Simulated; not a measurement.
## ZrO2 with an O vacancy: gradients before and after relaxing the atoms

Start: a supercell of ZrO2 (fluorite type, Fm-3m) built from a COD entry (the entry's cell lengths or inner coordinates differ somewhat from later room-temperature determinations), with all atoms left at the host's positions.

```cif
data_Zr8O15
_symmetry_space_group_name_H-M 'F-43m'
_symmetry_Int_Tables_number 216
_cell_length_a 10.1400
_cell_length_b 10.1400
_cell_length_c 10.1400
_cell_angle_alpha 90.000
_cell_angle_beta 90.000
_cell_angle_gamma 90.000
loop_
_atom_site_label
_atom_site_type_symbol
_atom_site_symmetry_multiplicity
_atom_site_Wyckoff_symbol
_atom_site_fract_x
_atom_site_fract_y
_atom_site_fract_z
Zr1 Zr 16 e 0.3750 0.1250 0.3750
Zr4 Zr 16 e 0.8750 0.8750 0.6250
O9 O 24 g 0.7500 0.0000 0.7500
O15 O 4 b 0.0000 0.5000 0.0000
O16 O 4 d 0.7500 0.7500 0.7500
O17 O 24 f 0.0000 0.7500 0.0000
O23 O 4 c 0.2500 0.2500 0.2500
```

One atom of each set is listed; the run and its k-mesh use a cell of 23 atoms with edges of 7.17, 7.17, 7.17 Å.

All values are calculated (DFT, PBE, plane waves and PAW, scalar-relativistic, 420 eV cutoff, Γ-centred 3×3×3 k-points, Fermi–Dirac smearing 0.01 eV, cell charge +2), not measured.

The largest force at the start is 3.8 eV/Å. Relaxing the ions at fixed cell moves them by 0.229 Å at most (atom 19, O) and 0.125 Å rms.

```csv
site,moved (Å),first shell before,first shell after,V_zz before (10²¹ V/m²),η before
Zr1,0.092,7 O at 2.20 Å,7 O at 2.10–2.18 Å,15.32,0.00
Zr4,0.051,8 O at 2.20 Å,8 O at 2.14–2.35 Å,-1.02,0.00
O9,0.018,4 Zr at 2.20 Å,4 Zr at 2.17–2.18 Å,-0.20,0.25
O17,0.229,4 Zr at 2.20 Å,4 Zr at 2.11–2.35 Å,4.25,0.11
```

(1) How do the gradients change?

Answers

(1) 

```csv
site,V_zz after,η after,change of V_zz
Zr1,8.52,0.00,-6.80
Zr4,-1.82,0.00,-0.80
O9,-1.93,0.46,–
O17,3.31,0.11,-0.94
```

The largest change of V_zz along a kept axis is on Zr1, from 15.32 to 8.52. Small gradients that grow severalfold: O9 (-0.20 to -1.93). In per cent, |V_zz| changes by -44 to +78 on Zr, -22 on O (all sites that start above 0.5). On O9 the largest principal value lies along another axis in the second run, so the two V_zz can't be compared directly. Sites without a gradient aren't listed.

The defect repeats with the cell of 23 atoms, so it feels its images: sites between two images don't show the values beside a lone defect, and zeros or small values of η there can come from the images' arrangement. This high-symmetry form of ZrO2 is unstable when cold, to shifts of the oxygen columns, towards the tetragonal form. The symmetry of the cell holds that distortion back, wholly or in part, and it would change the field gradients, the more the larger the distortion. A uniform background compensates the cell's charge.
Before: Without spin–orbit coupling (the program notes it for Zr) the gradients can shift by some per cent, and by up to a factor of two, as the program warns. The cell keeps the host's lattice, where the PBE pressure is 10 GPa (in a charged cell this depends on the convention for the mean potential). The neighbours have not yet relaxed around the defect (largest force 3.8 eV/Å), so the values at and beside it are those of a strained start, not of the defect in a real crystal.
After: Without spin–orbit coupling (the program notes it for Zr) the gradients can shift by some per cent, and by up to a factor of two, as the program warns. The cell keeps the host's lattice, where the PBE pressure is 12 GPa (in a charged cell this depends on the convention for the mean potential).

Time and hardware: of two timed runs behind this (inputs of 23 atoms), the shorter took 19 s of wall time and the longer 70 s, on one thread of Arm Neoverse V2. Launch command: `dft run input.yaml --threads 1 --pin off --max-ram 2560MiB --backend cpu --events-out ev --progress --plain --runs-dir out`. The machines were shared, so the times are rough. The program was a development build.
